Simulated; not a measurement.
The calculation used DFT PBE, scalar-relativistic, plane waves, PAW. Settings: cutoff 420 eV, Γ-centred meshes spaced at most about 0.3 Å⁻¹, and about 0.25 Å⁻¹ or finer for metals (2π included), Gaussian smearing. No spin polarisation.

These are static total energies at zero pressure.

Task: Which of these relaxed structures of Mo₃Ir is the lowest in energy?
A. Space group P6_3/mmc (No. 194), hexagonal, a = 4.386 Å, c = 7.919 Å. Around Mo on a site of symmetry -6m2 lie 3 Ir at 2.53 Å and 6 Mo at 2.89 Å; Mo on a site of symmetry 3m has 1 Ir at 2.57 Å, 7 Mo at 2.78–2.89 Å and 3 Ir at 2.89 Å; Ir is surrounded by 5 Mo at 2.53–2.57 Å and 6 Mo at 2.89 Å.
B. Space group I4/mmm (No. 139), tetragonal, a = 3.921 Å, c = 8.063 Å. Around Mo on a site of symmetry 4/mmm lie 4 Ir at 2.77 Å and 8 Mo at 2.81 Å; around Mo on a site of symmetry -4m2 lie 8 Mo at 2.77–2.81 Å and 4 Ir at 2.81 Å; around Ir lie 12 Mo at 2.77–2.81 Å.
C. Space group Pm-3m (No. 221), cubic, a = 3.954 Å. Around Mo lie 4 Ir at 2.80 Å and 8 Mo at 2.80 Å; around Ir lie 12 Mo at 2.80 Å.
D. Space group Pm-3n (No. 223), cubic, a = 4.990 Å. Mo is surrounded by 2 Mo at 2.49 Å, 4 Ir at 2.79 Å and 8 Mo at 3.06 Å; Ir has 12 Mo at 2.79 Å.

Result: D. The next of these, C, lies 87 meV/atom higher. Forms: D A15 type, Pm-3n; C Cu3Au (L1_2) type, Pm-3m; B TiAl3 (D0_22) type, I4/mmm; A Na3As type, P6_3/mmc. Counting all near atoms (those within 1.25 times the shortest distance at each site; a plus sign parts nearer from farther groups; a slash parts the counts of unlike sites): D has Mo 2+12, Ir 12; C has Mo 12, Ir 12; B has Mo 12, Ir 12; A has Mo 3+6/11, Ir 5+6. Origin: A, B and C, invented; D, reached from a Materials Project cell.

Spin–orbit coupling, which can matter for Ir, is left out. Cells relaxed within their symmetry can be saddle points. Some types were kept out of the candidates beforehand, so the set may lack a known form.
